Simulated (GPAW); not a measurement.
The system is BaTaO3.

```
Ta Ba O
1.0
     4.13085    0.00000    0.00000
     0.00000    4.13085    0.00000
     0.00000    0.00000    4.13085
Ta Ba O
1 1 3
Direct
  0.50000 0.50000 0.50000
  0.00000 0.00000 0.00000
  0.50000 0.50000 0.00000
  0.50000 0.00000 0.50000
  0.00000 0.50000 0.50000
```

The cell comes from a database or a generator and needn't be the stable form of this composition.

Base run:

```yaml
Program: GPAW 26.7.0
Functional: PBEsol
Potentials_or_basis: PAW data sets generated in the run's folder for this functional
Cutoff: 800 eV
Basis: pw
k_mesh: 7 × 7 × 7
Occupations: fermi-dirac, width 0.05 eV
Spin: no spin polarisation
Hubbard_terms: Ta d U = 1 eV
```

Its results: pressure -6.2 GPa.

Problem. After a change of settings the same cell gave: pressure 0.1 GPa. Which change was it?
A. hubbard terms from Ta d U = 1 eV to Ta d U = 6 eV
B. hubbard terms from Ta d U = 1 eV to Ta d U = 8 eV
C. hubbard terms from Ta d U = 1 eV to none

Solution. B.

Caveats: an odd number of electrons without spin polarisation forces a metal; a magnetic or distorted state may lie lower; U without spin polarisation on a metal has little footing.

Not every run made on this cell is shown here.

Wall-clock times with 5 atoms in the input: PBEsol band structure, 3.2 min; PBEsol+U band structure (6 runs), 3.5 to 4.7 min each. They ran on one thread of Intel Xeon Platinum 8488C (Sapphire Rapids). This isn't a like-for-like benchmark. The hosts were shared, so the times are rough.
